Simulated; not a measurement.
Runs of the program on LaAs. The structure is cubic, space group Fm-3m (No. 225). The conventional cell has a = 6.151 Å, b = 6.151 Å, c = 6.151 Å, α = 90.00°, β = 90.00°, γ = 90.00°. La (site symmetry m-3m) is surrounded by 6 As at 3.08 Å. Around As (site symmetry m-3m) lie 6 La at 3.08 Å.

```tsv
task	level	potentials or basis	cell	k mesh	cutoff (eV)	smearing	driver	points for each segment of the path	other keys	mesh quality	gap on the mesh (eV)	pressure (GPa)
single point	B3LYP+D3(BJ)	built-in PAW earlier set	as given	5 × 5 × 5	600	methfessel-paxton 0.1 eV	calculator	-	-	not flagged	0.68	(a)
relaxation of the atoms	BLYP	built-in PAW polarizable	atoms relaxed from: atoms moved at random, drawn with an rms of 0.15 Å	6 × 6 × 6	420	cold 0.1 eV	-	-	-	not flagged	-	5.1
electrostatic potential	r2SCAN0	PseudoDojo stringent	as given	4 × 4 × 4	1497	fermi-dirac 0.1 eV	chain	-	-	coarse	(b)	1.8
relaxation of the atoms	BLYP	built-in PAW polarizable	atoms relaxed from: atoms moved at random, drawn with an rms of 0.15 Å	6 × 6 × 6	420	cold 0.1 eV	chain	-	-	not flagged	-	5.1
band structure	HF+D4	built-in PAW	as given	4 × 4 × 4	420	fermi-dirac 0.1 eV	chain	4	basis.ecutrho_ratio = 12; hamiltonian.xc = hf	coarse	4.49	6.6
```

Alike in all rows: no spin polarisation.

Fill in the values left out.

(a) -0.6; (b) 0.59.

Caveats: some runs use coarse meshes; the thresholds are loose for stress; the potentials were made for another functional, which shifts forces and pressure (some runs); the magnetic or orbital state may not be the lowest (some runs); spin-orbit coupling is left out, which moves the levels of the heavy elements (some runs); odd divisions of the mesh miss points on the zone boundary, where band edges often lie, so the gap on the mesh can be too wide (some runs); the PAW data sets come from PBE, with cores solved anew for the run's functional, which leaves a small shift of forces and pressure (some runs); the meta-GGA runs on potentials made for a GGA (some runs).

A k mesh can miss the band edges, and the runs leave out spin-orbit coupling on As, La.

The runs don't all hold the same shells in valence.

Runs at the PBE level aren't shown here.

Run times: 5 timed runs behind this (inputs of 2 atoms) took 12 s to 2.9 min of wall time each (median 42 s), on 2 threads of Arm Neoverse V2. For example: BLYP relaxation (2 runs), 12 s each; B3LYP+D3(BJ) single point, 42 s. Each time covers all that its run computed. The hosts were shared, and the program was a development build.
